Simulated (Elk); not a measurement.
# AlP (F-43m) in Elk: further runs

The runs below take AlP through band structure, equation of state, with TB-mBJ, LDA.

Program: Elk 11.2.3 (patched build). These are calculated values, not measurements. Logs are shortened: lines on timing, memory, paths and dates and some standing lists are left out, and cuts for length are marked.

**The experiment to reproduce.**

A printed reference work, data compilation reports, for a bulk crystal of AlP at 4.2 K: band gap 2.505 eV (indirect).

The results are compared with them further down.

## Step 1: The crystal as given

Symmetry: F-43m, No. 216, cubic system. Conventional cell: a = 5.451 Å, b = 5.451 Å, c = 5.451 Å, α = 90.00°, β = 90.00°, γ = 90.00°. P (site symmetry -43m) has 4 Al at 2.36 Å as nearest neighbours. Al (site symmetry -43m) has 4 P at 2.36 Å as nearest neighbours.

## Step 2: Band structure, TB-mBJ

Contents of elk.in:

```
tasks
  0
  21

xctype
  100 208 12

rgkmax
  8.0

gmaxvr
  14.0

lmaxapw
  9

lmaxo
  8

nrmtscf
  1.5

nempty
  8

epsengy
  1e-05

maxscl
  120

stype
  3

swidth
  0.001837466

mixtype
  1

beta0
  0.15

metagga
  .true.

plot1d
  10 80
  0.0 0.0 0.0
  0.5 0.0 0.5
  0.5 0.25 0.75
  0.375 0.375 0.75
  0.0 0.0 0.0
  0.5 0.5 0.5
  0.625 0.25 0.625
  0.5 0.25 0.75
  0.5 0.5 0.5
  0.375 0.375 0.75

sppath
  './'

avec
  0.00000000000 5.15044855267 5.15044855267
  5.15044855267 0.00000000000 5.15044855267
  5.15044855267 5.15044855267 0.00000000000

atoms
  2
  'P.in'
  1
  0.7500000000 0.7500000000 0.7500000000   0.000 0.000 0.000
  'Al.in'
  1
  0.0000000000 0.0000000000 0.0000000000   0.000 0.000 0.000

ngridk
  8 8 8
```

Contents of P.in:

```
 'P'                                        : spsymb
 'phosphorus'                               : spname
  -15.0000                                  : spzn
   56461.71230                              : spmass
  0.516398E-06    2.0800    39.7177    400    : rminsp, rmt, rmaxsp, nrmt
   7                                        : nstsp
   1   0   1   2.00000  T                   : nsp, lsp, ksp, occsp, spcore
   2   0   1   2.00000  T
   2   1   1   2.00000  T
   2   1   2   4.00000  T
   3   0   1   2.00000  F
   3   1   1   1.00000  F
   3   1   2   2.00000  F
   1                                        : apword
    0.1500   0  F                           : apwe0, apwdm, apwve
   0                                        : nlx
  4    : nlorb
   0   2                                    : lorbl, lorbord
    0.1500   0  F                           : lorbe0, lorbdm, lorbve
    0.1500   1  F
   1   2                                    : lorbl, lorbord
    0.1500   0  F                           : lorbe0, lorbdm, lorbve
    0.1500   1  F
   0   2                                    : lorbl, lorbord
    0.1500   0  F                           : lorbe0, lorbdm, lorbve
   -0.5151   0  T
   2   2
    0.3000   0  F
    0.3000   1  F
```

Contents of Al.in:

```
 'Al'                                       : spsymb
 'aluminium'                                : spname
  -13.0000                                  : spzn
   49184.33496                              : spmass
  0.554700E-06    2.0800    55.3437    400    : rminsp, rmt, rmaxsp, nrmt
   6                                        : nstsp
   1   0   1   2.00000  T                   : nsp, lsp, ksp, occsp, spcore
   2   0   1   2.00000  T
   2   1   1   2.00000  F
   2   1   2   4.00000  F
   3   0   1   2.00000  F
   3   1   1   1.00000  F
   1                                        : apword
    0.1500   0  F                           : apwe0, apwdm, apwve
   0                                        : nlx
  4    : nlorb
   0   2                                    : lorbl, lorbord
    0.1500   0  F                           : lorbe0, lorbdm, lorbve
    0.1500   1  F
   1   2                                    : lorbl, lorbord
    0.1500   0  F                           : lorbe0, lorbdm, lorbve
    0.1500   1  F
   1   2                                    : lorbl, lorbord
    0.1500   0  F                           : lorbe0, lorbdm, lorbve
   -2.5562   0  T
   2   2
    0.3000   0  F
    0.3000   1  F
```

Potentials or basis: APW+lo.

Command:

```
$ OMP_NUM_THREADS=4 elk
```

INFO.OUT:

```text
┌─────────────────────────┐
│ Elk code version 11.2.3 │
└─────────────────────────┘

All units are atomic (Hartree, Bohr, etc.)

┌─────────────────────────────────────────────────┐
│ Ground-state run starting from atomic densities │
└─────────────────────────────────────────────────┘

Lattice vectors :
   0.000000000       5.150448553       5.150448553
   5.150448553       0.000000000       5.150448553
   5.150448553       5.150448553       0.000000000

Reciprocal lattice vectors :
 -0.6099648645      0.6099648645      0.6099648645
  0.6099648645     -0.6099648645      0.6099648645
  0.6099648645      0.6099648645     -0.6099648645

Unit cell volume      :    273.2531366
Brillouin zone volume :   0.9077671220

Muffin-tin inner radius fraction :   0.1000000000E-01

Nuclei treated as point charges

Species : 1 (P)
 parameters loaded from : P.in
 name : phosphorus
 nuclear charge    :   -15.00000000
 electronic charge :    15.00000000
 atomic mass :    56461.71230
 muffin-tin radius :    2.080000000
 number of radial points in muffin-tin :   1197
 inner part over the whole radius :   0.9972867228E-02
 number on inner part of muffin-tin    :    784
 approximate nuclear radius :   0.6081821256E-04
 number of mesh points to nuclear radius :    261
 atomic positions (lattice), magnetic fields (Cartesian) :
  1 :   0.00000000  0.00000000  0.00000000    0.00000000  0.00000000  0.00000000

Species : 2 (Al)
 parameters loaded from : Al.in
 name : aluminium
 nuclear charge    :   -13.00000000
 electronic charge :    13.00000000
 atomic mass :    49184.33496
 muffin-tin radius :    2.080000000
 number of radial points in muffin-tin :   1197
 inner part over the whole radius :   0.9972867228E-02
 number on inner part of muffin-tin    :    784
 approximate nuclear radius :   0.5839653600E-04
 number of mesh points to nuclear radius :    258
 atomic positions (lattice), magnetic fields (Cartesian) :
  1 :   0.25000000  0.25000000  0.25000000    0.00000000  0.00000000  0.00000000

Total number of atoms per unit cell :    2
Total muffin-tin volume :    75.38910888
 ratio of muffin-tin to unit cell volume :   0.2758947612

Spin treatment :
 spin-unpolarised

Number of Bravais lattice symmetries :   48
Number of crystal symmetries         :   24
Crystal has no inversion symmetry
Complex Hermitian eigensolver will be used

[... 72 lines left out ...]
 Madelung                    :     -726.80057869815
 xc potential                :     -98.772780781289
 exchange                    :      0.0000000000000
 correlation                 :      0.0000000000000
 electron entropic           :    -0.40112438600801E-11
 total energy                :     -557.23679618156
[... 10 lines left out ...]
 core                        :    14.00000000
 valence                     :    14.00000000
 interstitial                :    2.598517386
 muffin-tins (core leakage)
  species : 1 (P)
   atom 1                    :    14.34873107     (  0.1974484469E-03)
  species : 2 (Al)
   atom 1                    :    11.05275155     (  0.4178820936E-03)
 total in muffin-tins        :    25.40148261
 total calculated charge     :    27.99945722
 total charge                :    28.00000000
 error                       :   0.5427840197E-03

Tran-Blaha '09 constant c :    1.279438261

┌─────────────────┐
│ Loop number : 2 │
└─────────────────┘

Energies :
 Fermi                       :    -0.63344272016152E-01
 sum of occupied eigenvalues :     -343.45409099943
 electron kinetic            :      589.90499181219
 core electron kinetic       :      515.58732989022
 Coulomb                     :     -1145.2351406049
 Coulomb potential           :     -858.72850059220
 nuclear-nuclear             :     -102.86437500421
 electron-nuclear            :     -1227.7913215404
 Madelung                    :     -715.87089030881
 xc potential                :     -74.630582219418
 exchange                    :      0.0000000000000
 correlation                 :      0.0000000000000
 electron entropic           :    -0.38899440498492E-11
 total energy                :     -555.33014879273
[... 10 lines left out ...]
 core                        :    14.00000000
 valence                     :    14.00000000
 interstitial                :    3.263797767
 muffin-tins (core leakage)
  species : 1 (P)
   atom 1                    :    13.52170848     (  0.3445567978E-03)
  species : 2 (Al)
   atom 1                    :    11.21449375     (  0.5401113310E-03)
 total in muffin-tins        :    24.73620223
 total calculated charge     :    27.99917445
 total charge                :    28.00000000
 error                       :   0.8255514912E-03

Tran-Blaha '09 constant c :    1.197708365

RMS change in Kohn-Sham potential (target) :    39.70255510     (   1000000.000    )
Absolute change in total energy (target)   :    1.906647389     (  0.1000000000E-05)

[... 13 loops left out; their totals and residuals stand in TOTENERGY.OUT and RMSDVS.OUT ...]

┌──────────────────┐
│ Loop number : 16 │
└──────────────────┘

Energies :
 Fermi                       :     0.18268135999762
 sum of occupied eigenvalues :     -322.78463895789
 electron kinetic            :      588.17653433029
 core electron kinetic       :      517.68796659200
 Coulomb                     :     -1131.1511419986
 Coulomb potential           :     -853.42778960881
 nuclear-nuclear             :     -102.86437500421
 electron-nuclear            :     -1205.0989801988
 Madelung                    :     -704.43724719415
 xc potential                :     -57.533383679375
 exchange                    :      0.0000000000000
 correlation                 :      0.0000000000000
 electron entropic           :    -0.38870245317562E-11
 total energy                :     -542.97460766826
[... 10 lines left out ...]
 core                        :    14.00000000
 valence                     :    14.00000000
 interstitial                :    3.850922665
 muffin-tins (core leakage)
  species : 1 (P)
   atom 1                    :    13.14406425     (  0.5819873183E-03)
  species : 2 (Al)
   atom 1                    :    11.00501309     (  0.7234505851E-03)
 total in muffin-tins        :    24.14907733
 total calculated charge     :    27.99873984
 total charge                :    28.00000000
 error                       :   0.1260161961E-02

Tran-Blaha '09 constant c :    1.163963050

RMS change in Kohn-Sham potential (target) :   0.4522250686E-02 (   1000000.000    )
Absolute change in total energy (target)   :   0.2145784492E-06 (  0.1000000000E-05)

Convergence targets achieved

┌──────────────────┐
│ Loop number : 17 │
└──────────────────┘

Energies :
 Fermi                       :     0.18268135886828
 sum of occupied eigenvalues :     -322.78463873209
 electron kinetic            :      588.17653408313
 core electron kinetic       :      517.68796642861
 Coulomb                     :     -1131.1511416507
 Coulomb potential           :     -853.42778931911
 nuclear-nuclear             :     -102.86437500421
 electron-nuclear            :     -1205.0989797917
 Madelung                    :     -704.43724699116
 xc potential                :     -57.533383496112
 exchange                    :      0.0000000000000
 correlation                 :      0.0000000000000
 electron entropic           :    -0.38870245315789E-11
 total energy                :     -542.97460756759
[... 10 lines left out ...]
 core                        :    14.00000000
 valence                     :    14.00000000
 interstitial                :    3.850922665
 muffin-tins (core leakage)
  species : 1 (P)
   atom 1                    :    13.14406424     (  0.5819873201E-03)
  species : 2 (Al)
   atom 1                    :    11.00501309     (  0.7234506070E-03)
 total in muffin-tins        :    24.14907733
 total calculated charge     :    27.99873984
 total charge                :    28.00000000
 error                       :   0.1260161985E-02

Tran-Blaha '09 constant c :    1.163963051

┌──────────────────────────────┐
│ Self-consistent loop stopped │
└──────────────────────────────┘

Warning : core states of species 1 leak from the muffin-tin :   0.5819873201E-03

Warning : core states of species 2 leak from the muffin-tin :   0.7234506070E-03

Wrote STATE.OUT
```

Wall time 28 s (4 threads of Arm Neoverse V2, shared host); peak memory 0.2 GiB.

What came out:

- Band gap on the k mesh: 2.34 eV, indirect (least direct gap 4.29 eV)
- Band gap along the path: 2.34 eV, indirect (least direct gap 4.29 eV)

Levels at the corners of the path, in eV from the valence-band top:
```tsv
point	band 5	band 6	band 7	band 8	band 9	band 10
Γ	0.00	0.00	0.00	4.48	5.17	5.17
X	-4.99	-1.95	-1.95	2.34	3.13	12.09
W	-4.60	-2.93	-2.55	4.86	6.50	6.66
K	-4.71	-3.14	-1.60	3.15	5.65	9.11
Γ	0.00	0.00	0.00	4.48	5.17	5.17
L	-5.18	-0.71	-0.71	3.64	5.40	5.40
U	-4.71	-3.14	-1.60	3.15	5.65	9.11
W	-4.60	-2.93	-2.55	4.86	6.50	6.66
L	-5.18	-0.71	-0.71	3.64	5.40	5.40
K	-4.71	-3.14	-1.60	3.15	5.65	9.11
```

Caveat: this is a model potential without an energy functional, so only levels have meaning; some core charge leaks from the spheres.

(Continued in part 2 of 2.)
